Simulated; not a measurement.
# Bi: the effect of functional

Bi:

```xyz
2
Lattice="3.4174 -3.0686 0.0000 3.4174 3.0686 0.0000 -1.2345 0.0000 3.0500" Properties=species:S:1:pos:R:3 pbc="T T T"
Bi    4.0885    0.0000    2.6150
Bi    1.5117    0.0000    0.4350
```

This isn't the form of Bi at room conditions, which is rhombohedral.

The cell isn't the ideal one: volume scaled by 0.94.

Alike in all runs:

| Quantity | Value |
| --- | --- |
| Program | unnamed code |
| Task | single point |
| Potentials or basis | all-electron LAPW, scalar-relativistic |
| Cutoff | 200 eV (chosen from the basis error) |
| Basis error allowed | 0.001 eV/atom |
| k mesh | 6 × 6 × 9 |
| Occupations | fermi-dirac, width 0.05 eV |
| Spin | no spin polarisation |

```tsv
functional	pressure (GPa)
LDA	-0.6
PBEsol	0.7
r2SCAN	?
```

Q: What does the run with functional r2SCAN give?

A: Pressure 2.7 GPa.

Time and hardware: 3 timed runs behind this (inputs of 2 atoms) took 30 to 45 s of wall time each, on one thread of Intel Xeon at 2.7 GHz. The hosts were shared, and the program was a development build.
